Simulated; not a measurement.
Input and command of a calculation (plane waves; scalar-relativistic PAW potentials unless the input names others):

```yaml
crystal:
  lattice:
    - [4.2141587122, 0.0, 0.0200777298]
    - [0.0, 4.2142065406, 0.0]
    - [-2.0973867743, 0.0, 2.0128729772]
  atoms:
    - { symbol: Ag, position: [0.0, 0.0, 0.0] }
    - { symbol: Ag, position: [0.5, 0.5, 0.0] }
basis:
  ecutwfc: 420
kpoints:
  mp_grid: { grid: [8, 8, 17] }
hamiltonian:
  xc: pbe
scf:
  occupations: { method: fixed }
  max_iter: 50
output:
  forces: true
  eigenvalues: true
  stress: true
```

```bash
dft run input.yaml --threads 4 --pin off --max-ram 8192MiB --backend cpu --events-out ev --progress --plain --runs-dir out
```

Abridged log:
```
Basis set: ecut = 420 eV, 687 PW (Γ), exchange–correlation on 60×60×40 points (8 copies of the dense FFT grid, shifted against one another)
Bands: 23, of which v1, the nominal top of the filled ones, is band 19 counted from 1 (18 counted from 0)
Symmetry: 8 space group operations
k-points: 345 of 1088
SCF iter   1: F=—  HF=-15180.124638 eV  |F-HF|=—  |Δ(HF+E_count)|=         —  Δρ=6.84e-3  dr2=1.54e-2  ethr=1.77e-3  ⟨swp⟩=4.0  Hψ=27005  notcnv=0  defer=578
SCF iter   2: F=—  HF=-15180.121307 eV  |F-HF|=—  |Δ(HF+E_count)|=   3.33e-3  Δρ=3.07e-3  dr2=2.47e-3  ethr=4.05e-5  ⟨swp⟩=2.1  Hψ=14938  notcnv=0  defer=617
SCF iter   3: F=—  HF=-15180.120646 eV  |F-HF|=—  |Δ(HF+E_count)|=   6.61e-4  Δρ=1.25e-3  dr2=5.46e-4  ethr=6.50e-6  ⟨swp⟩=2.5  Hψ=14451  notcnv=0  defer=619
SCF iter   4: F=—  HF=-15180.120528 eV  |F-HF|=—  |Δ(HF+E_count)|=   1.19e-4  Δρ=1.81e-4  dr2=4.45e-6  ethr=1.44e-6  ⟨swp⟩=2.1  Hψ=12236  notcnv=0  defer=566
SCF iter   5: F=—  HF=-15180.120543 eV  |F-HF|=—  |Δ(HF+E_count)|=   1.58e-5  Δρ=1.27e-5  dr2=1.73e-8  ethr=1.17e-8  ⟨swp⟩=2.4  Hψ=13817  notcnv=0  defer=2
SCF iter   6: F=-15180.120543 eV  HF=-15180.120543 eV  |F-HF|=2.27e-10  |Δ(HF+E_count)|=   1.33e-7  Δρ=1.75e-6  dr2=3.98e-10  ethr=4.56e-11  ⟨swp⟩=3.4  Hψ=30183  notcnv=0
SCF 1 converged in 6 iterations: F = -15180.120543 eV  dr2 = 3.98e-10
SCF converged after 6 iterations
Free energy (F): -15180.120543 eV
Harris-Foulkes:  -15180.120543 eV  (|F-HF|=2.27e-10)
Internal energy: -15180.120543 eV  (E = F + TS)
E sigma→0 (E₀):  -15180.120543 eV
Fermi energy:    21.681527 eV
--- Forces (eV/Å), atoms counted from 1 ---
  atom   1  Ag     0.00000000     0.00000000     0.00000000
  atom   2  Ag     0.00000000     0.00000000     0.00000000
--- Stress (GPa, compression-positive) ---
        5.154806       0.000000      -0.590417
        0.000000      -5.745197       0.000000
       -0.590417       0.000000       6.229386
  P = ⅓ Tr σ = 1.8797 GPa (18.797 kbar)
```

Question: What is wrong with this input?

Answer: The fault is fixed occupations on a metal: they fill the same number of bands at every k-point, while the true filling differs from point to point (scf.occupations: {"method": "gaussian", "width": 0.1} → {"method": "fixed"}, the first being the value of the sound run). Setting it back cures it. The log, from which this was withheld above, says: «WARN: a fill by count may have filled part of one level: at k-index 116 the highest filled band, 15.483925 eV, and the lowest empty band, 15.483925 eV, stand 0.000e0 eV apart, within the solve's uncertainty, 3.162e-4 eV. If they are one level, whatever splits it, however little, can move the result. A smearing (`scf.occupations.method` with a `width`) well over the split that the run's distortions make …» The run converged all the same, with an energy at zero smearing 495 meV/atom above the reference's, pressure 1.88 GPa, largest force 0.000 eV/Å, no gap on the mesh, so convergence alone doesn't show that an input is right. A reference run from the same start on usual settings converged with pressure -0.54 GPa, largest force 0.000 eV/Å, no gap on the mesh.

The run took 4.1 s on 4 threads of Arm Neoverse V1, with other jobs on the host, peak memory 0.48 GiB.